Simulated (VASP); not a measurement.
Here is a VASP 6.6.1 calculation.

The input INCAR:

```
ALGO = Fast
EDIFF = 1E-6
ENCUT = 500
GGA = RP
ISIF = 2
ISMEAR = 0
LASPH = T
LCHARG = F
LREAL = F
LWAVE = F
NBANDS = 21
NELM = 100
PREC = Accurate
SIGMA = 0.02
```

File KPOINTS:

```
k-points
0
Gamma
  9 9 6
```

File POSCAR:

```
CdH2O2
3.5155
    1.000007385806      0.000000000000      0.000000000000
   -0.500003692903      0.866031800085      0.000000000000
    0.000000000000      0.000000000000      1.320716623524
Cd O H
1 2 2
Direct
    0.0000000000      0.0000000000      0.0000000000
    0.3333333333      0.6666666667      0.2406280000
    0.6666666667      0.3333333333      0.7593720000
    0.3333333333      0.6666666667      0.4490392800
    0.6666666667      0.3333333333      0.5509607200
```

Potentials or basis: VASP PAW PBE potentials, release 64 (Cd, O, H).

Command:

```bash
$ cat potpaw_PBE.64/Cd/POTCAR potpaw_PBE.64/O/POTCAR potpaw_PBE.64/H/POTCAR > POTCAR
$ mpirun -np 1 vasp_std > vasp.out
```

Problem. What does it give for the pressure?

Solution. 7.6 GPa.

Problem. What does it give for the largest force?

Solution. 0.226 eV/Å.

Problem. What does it give for the band gap on the k mesh?

Solution. 1.92 eV, indirect (least direct gap 2.25 eV).

Stress tensor (GPa, compression positive):
```
7.69 0.00 0.00
0.00 7.69 0.00
0.00 0.00 7.33
```

Caveat: the PAW data sets were made with another functional, which shifts forces and pressure a little; an odd mesh through Γ misses points on the zone boundary, where band edges often lie. A hybrid or GW would open this gap; RPBE tends to underestimate it.

Time and hardware: the RPBE single point behind this (5 atoms in its input) took 57 s of wall time on one MPI rank of Intel Xeon Platinum 8259CL (Skylake/Cascade Lake). The host was shared, so the time is rough.
